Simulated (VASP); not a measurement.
# HfO2 (Fm-3m) in VASP: settings compared, part 3 of 4

VASP 6.6.1. Earlier steps stand in the parts before.

## (5) G0W0 quasiparticle levels, PBE

Input file POSCAR:

```
HfO2
1.0
    0.0000000000      2.5575000000      2.5575000000
    2.5575000000      0.0000000000      2.5575000000
    2.5575000000      2.5575000000      0.0000000000
Hf O
1 2
Direct
    0.0000000000      0.0000000000      0.0000000000
    0.7500000000      0.7500000000      0.7500000000
    0.2500000000      0.2500000000      0.2500000000
```

Input file INCAR.step1:

```
SYSTEM = HfO2
PREC = Accurate
ENCUT = 450
EDIFF = 1E-8
ISMEAR = 0
SIGMA = 0.01
LREAL = .False.
LASPH = .True.
NELM = 80
ALGO = Normal
LWAVE = .True.
LCHARG = .False.
GGA = PE
```

Input file INCAR.step2:

```
SYSTEM = HfO2
PREC = Accurate
ENCUT = 450
EDIFF = 1E-8
ISMEAR = 0
SIGMA = 0.01
LREAL = .False.
LASPH = .True.
NELM = 1
ALGO = Exact
LWAVE = .True.
LCHARG = .False.
GGA = PE
NBANDS = 32
LOPTICS = .True.
ISTART = 1
```

Input file INCAR.step3:

```
SYSTEM = HfO2
PREC = Accurate
ENCUT = 450
EDIFF = 1E-8
ISMEAR = 0
SIGMA = 0.01
LREAL = .False.
LASPH = .True.
ALGO = EVGW0
LWAVE = .False.
LCHARG = .False.
GGA = PE
NELMGW = 1
NBANDS = 32
ENCUTGW = 100
NOMEGA = 48
PRECFOCK = Fast
ISTART = 1
NBANDSGW = 20
```

Input file KPOINTS:

```
Automatic mesh
0
Gamma
  3 3 3
  0 0 0
```

Potentials or basis: VASP PAW PBE potentials, release 64 (Hf_sv_GW, O_GW).

Command:

```sh
cat potpaw_PBE.64/Hf_sv_GW/POTCAR potpaw_PBE.64/O_GW/POTCAR > POTCAR
cp INCAR.step1 INCAR
mpirun -np 1 vasp_std > vasp.out
cp INCAR.step2 INCAR
mpirun -np 1 vasp_std > vasp.out
cp INCAR.step3 INCAR
mpirun -np 1 vasp_std > vasp.out
```

OUTCAR:

```text
SYSTEM = HfO2
   PREC = Accurate
   ENCUT = 450
   EDIFF = 1E-8
   ISMEAR = 0
   LREAL = .False.
   LASPH = .True.
   GGA = PE
   NELMGW = 1
   ENCUTGW = 100
   PRECFOCK = Fast
   ISTART = 1

 Found      4 irreducible k-points:

 Following reciprocal coordinates:
            Coordinates               Weight
  0.000000  0.000000  0.000000      1.000000
  0.333333  0.000000  0.000000      8.000000
  0.333333  0.333333  0.000000      6.000000
 -0.333333  0.333333  0.000000     12.000000
   k-points           NKPTS =      4   k-points in BZ     NKDIM =     27   number of bands    NBANDS=     32
   number of dos      NEDOS =    301   number of ions     NIONS =      3
   total plane-waves  NPLWV =  21952
   dimension x,y,z NGX =    28 NGY =   28 NGZ =   28
   dimension x,y,z NGXF=    56 NGYF=   56 NGZF=   56
   ions per type =               1   2
   NGX,Y,Z   is equivalent  to a cutoff of  12.87, 12.87, 12.87 a.u.
   NGXF,Y,Z  is equivalent  to a cutoff of  25.74, 25.74, 25.74 a.u.
 SYSTEM =  HfO2
   PREC   = accura    normal or accurate (medium, high low for compatibility)
   ISTART =      1    job   : 0-new  1-cont  2-samecut
   ICHARG =      0    charge: 1-file 2-atom 10-const
   ISPIN  =      1    spin polarized calculation?
   LNONCOLLINEAR =      F non collinear calculations
   LSORBIT =      F    spin-orbit coupling
   LASPH  =      T    aspherical Exc in radial PAW
   ENCUT  =  450.0 eV  33.07 Ry    5.75 a.u.   6.26  6.26  6.26*2*pi/ulx,y,z
   NELM   =     60;   NELMIN=  2; NELMDL=  0     # of ELM steps
   EDIFF  = 0.1E-07   stopping-criterion for ELM
   LREAL  =      F    real-space projection
   EDIFFG = 0.1E-06   stopping-criterion for IOM
   NSW    =      0    number of steps for IOM
   IBRION =     -1    ionic relax: 0-MD 1-quasi-New 2-CG
   NFREE  =      0    steps in history (QN), initial steepest desc. (CG)
   ISIF   =      0    stress and relaxation
   ISYM   =      3    0-nonsym 1-usesym 2-fastsym
   POTIM  = 0.5000    time-step for ionic-motion
   TEBEG  =    0.0;   TEEND  =   0.0 temperature during run
   PSTRESS=    0.0 pullay stress
   NELECT =      24.0000    total number of electrons
   NUPDOWN=      -1.0000    fix difference up-down
   EMIN   =  10.00;   EMAX   =-10.00  energy-range for DOS
   EFERMI =   0.00;   METHOD = LEGACY
   ISMEAR =     0;   SIGMA  =   0.01  broadening in eV -4-tet -1-fermi 0-gaus
   EFERMI_NEDOS =   21; number of points for ismear=-14 and -15
   IALGO  =     38    algorithm
   IMIX   =      4    mixing-type and parameters
     AMIX     =   0.40;   BMIX     =  1.00
     AMIX_MAG =   1.60;   BMIX_MAG =  1.00
  volume/ion in A,a.u.               =      11.15        75.26
  Fermi-wavevector in a.u.,A,eV,Ry     =   1.465502  2.769396 29.221160  2.147695
  Thomas-Fermi vector in A             =   2.581351
   LORBIT       =      0    0 simple, 1 ext, 2 COOP (PROOUT), +10 PAW based schemes
   GGA     = PE    functional components
   LHFCALC =     T    Hartree Fock is set to
   PRECFOCK=fast      Normal, Fast or Accurate (Low or Medium for compatibility)
   ENCUT4O =  -1.0   cutoff for four orbital integrals eV
   NKREDX  =     1    reduce k-point grid by
   NKREDY  =     1    reduce k-point grid by
   NKREDZ  =     1    reduce k-point grid by
   AEXX    =    1.0000 exact exchange contribution
   HFSCREEN=    0.0000 screening length (either q_TF or 0.3 A-1)
   HFSCREENC=   0.0000 screening length for correlation (either q_TF or 0.3 A-1)
   ENCUTFOCK=  -1.0 apply spherical cutoff to Coloumb kernel
   IVDW    =     0    specifies the selected vdW correction
   LEPSILON=     F    determine dielectric tensor
   LRPA    =     F    only Hartree local field effects (RPA)
   LRPAFORCE           =     F    calculate RPA forces
   ENCUTGW             = 100.0    cutoff for response function in eV
   ENCUTGWSOFT         =  80.0    soft cutoff for Coulomb kernel in GW response function in eV
   ENCUTLF             =  -1.0    cutoff for local field effects
   NELMGW              =     1    number of iterations in solving QP/BSE equation
   NELMHF              =     1    number of iterations in the inner HF iteration
   NKREDLFX            =     1    NKREDLFY  =   1   NKREDLFZ  =   1
 non-spin polarized calculation
 Gauss-broadening in eV      SIGMA  =   0.01
  energy-cutoff  :      450.00
  volume of cell :       33.46
 maximum number of plane-waves:       745
 NGX is ok and might be reduce to    28
  NGX = 14; NGY = 14; NGZ = 14
   NGX = 13   NGY = 13   NGZ = 13
 maximum number of plane-waves:        81
 NGX is ok and might be reduce to    14

 QP shifts <psi_nk| G(iteration)W_0 |psi_nk>: iteration 1
 for sc-GW calculations column KS-energies equals QP-energies in previous step
 and V_xc(KS)=  KS-energies - (<T + V_ion + V_H > + <T+V_H+V_ion>^1  + <V_x>^1)

 k-point   1 :       0.0000    0.0000    0.0000
  band No.  KS-energies  QP-energies   sigma(KS)   V_xc(KS)     V^pw_x(r,r')   Z            occupation Imag(sigma)

      1     -54.6395     -55.8496     -22.6681     -20.6351     -35.0507       0.5953       2.0000       2.1532
      2     -23.0906     -25.0389     -21.8626     -19.3260     -28.0334       0.7681       2.0000       0.6943
      3     -23.0906     -25.0389     -21.8626     -19.3260     -28.0334       0.7681       2.0000       0.6943
      4     -23.0906     -25.0389     -21.8626     -19.3260     -28.0334       0.7681       2.0000       0.6943
      5     -11.9119     -13.6592     -21.0108     -18.5124     -30.3041       0.6994       2.0000       1.7072
      6      -8.9758     -10.7758     -23.1408     -20.6684     -31.9916       0.7281       2.0000       1.4084
[... 12 lines left out ...]
     19      20.6093      21.9328      -8.4765     -10.0620      -4.1801       0.8348       0.0000      -0.4691
     20      20.6093      21.9328      -8.4765     -10.0620      -4.1801       0.8348       0.0000      -0.4691

 k-point   2 :       0.3333    0.0000    0.0000
  band No.  KS-energies  QP-energies   sigma(KS)   V_xc(KS)     V^pw_x(r,r')   Z            occupation Imag(sigma)

      1     -54.6308     -55.8624     -22.6861     -20.6428     -35.0499       0.6027       2.0000       2.1655
      2     -23.3841     -25.3096     -21.6629     -19.1125     -28.1319       0.7550       2.0000       0.9037
      3     -23.1246     -25.0813     -21.8512     -19.3010     -28.0476       0.7673       2.0000       0.7142
      4     -23.1246     -25.0813     -21.8512     -19.3010     -28.0476       0.7673       2.0000       0.7142
      5     -10.9509     -12.7154     -21.6790     -19.1838     -30.6984       0.7072       2.0000       1.5750
      6      -9.6535     -11.4496     -22.6357     -20.1610     -31.4556       0.7258       2.0000       1.4404
[... 42 lines left out ...]
      1     -54.6248     -55.8876     -22.6988     -20.6463     -35.0495       0.6153       2.0000       2.1737
      2     -23.3633     -25.2918     -21.6811     -19.1370     -28.1342       0.7580       2.0000       0.8888
      3     -23.3377     -25.2864     -21.7067     -19.1442     -28.1159       0.7605       2.0000       0.8639
      4     -23.1653     -25.1216     -21.8326     -19.2689     -28.0602       0.7631       2.0000       0.7386
      5     -10.2333     -12.0035     -22.2523     -19.7736     -31.1369       0.7142       2.0000       1.4858
      6      -9.9690     -11.7539     -22.4821     -20.0050     -31.2561       0.7206       2.0000       1.4391
[... 12 lines left out ...]
     19      19.9029      21.2961     -12.0746     -13.7918      -7.6065       0.8113       0.0000      -0.5611
     20      21.6106      23.3745     -10.4691     -12.6287      -5.9351       0.8167       0.0000      -0.5857
```

OUTCAR.step1:

```text
SYSTEM = HfO2
   PREC = Accurate
   ENCUT = 450
   EDIFF = 1E-8
   ISMEAR = 0
   LREAL = .False.
   LASPH = .True.
   NELM = 80
[... 182 lines left out ...]
      0.00000      0.00000      0.00000         0.000000      0.000000      0.000000
      3.83625      3.83625      3.83625         0.000000      0.000000      0.000000
      1.27875      1.27875      1.27875        -0.000000     -0.000000     -0.000000
 -----------------------------------------------------------------------------------
    total drift:                                0.000000      0.000000      0.000000

  FREE ENERGIE OF THE ION-ELECTRON SYSTEM (eV)
  ---------------------------------------------------
  free  energy   TOTEN  =       -32.9595168774 eV

  energy  without entropy=      -32.9595168774  energy(sigma->0) =      -32.95951688
```

OUTCAR.step2:

```text
SYSTEM = HfO2
   PREC = Accurate
   ENCUT = 450
   EDIFF = 1E-8
[... 552 lines left out ...]
  --------------------------------------------------------------------------------------------------------------
     0.00000     5.53721     5.53721     5.53721     0.00000     0.00000    -0.00000
     1.14224     5.64778     5.64778     5.64778     0.00000     0.00000    -0.00000
     2.28448     6.04519     6.04519     6.04519     0.00000     0.00000    -0.00000
     3.42672     7.10747     7.10747     7.10747     0.00000     0.00000    -0.00000
     4.56896     5.13873     5.13873     5.13873     0.00000     0.00000    -0.00000
     5.71121     8.95769     8.95769     8.95769     0.00000     0.00000    -0.00000
[... 92 lines left out ...]
   111.93964     0.93640     0.93640     0.93640     0.00000     0.00000     0.00000
   113.08188     0.93777     0.93777     0.93777     0.00000     0.00000     0.00000
```

Run time: 14 s. Hardware: 1 thread of Intel Xeon 6975P-C (Granite Rapids), shared host; peak memory 0.2 GiB.

The run converged, but some of its settings lie outside the range that counts as converged, so its numbers aren't taken as properties of the crystal.

Results:

```yaml
Band_gap_on_the_k_mesh_mean-field_level: 4.40 eV, direct
Quasiparticle_gap: 6.09 eV
Least_direct_quasiparticle_gap: 6.11 eV
```

Caveat: the k mesh is coarse (spacing up to 0.71 Å⁻¹), so the values aren't converged; bands, screening cutoff and mesh are small and nothing is extrapolated, so the quasiparticle values aren't converged; spin-orbit coupling is left out, which moves the levels of the heavy elements; an odd mesh through Γ misses points on the zone boundary, where band edges often lie.

[end of part 3 of 4]
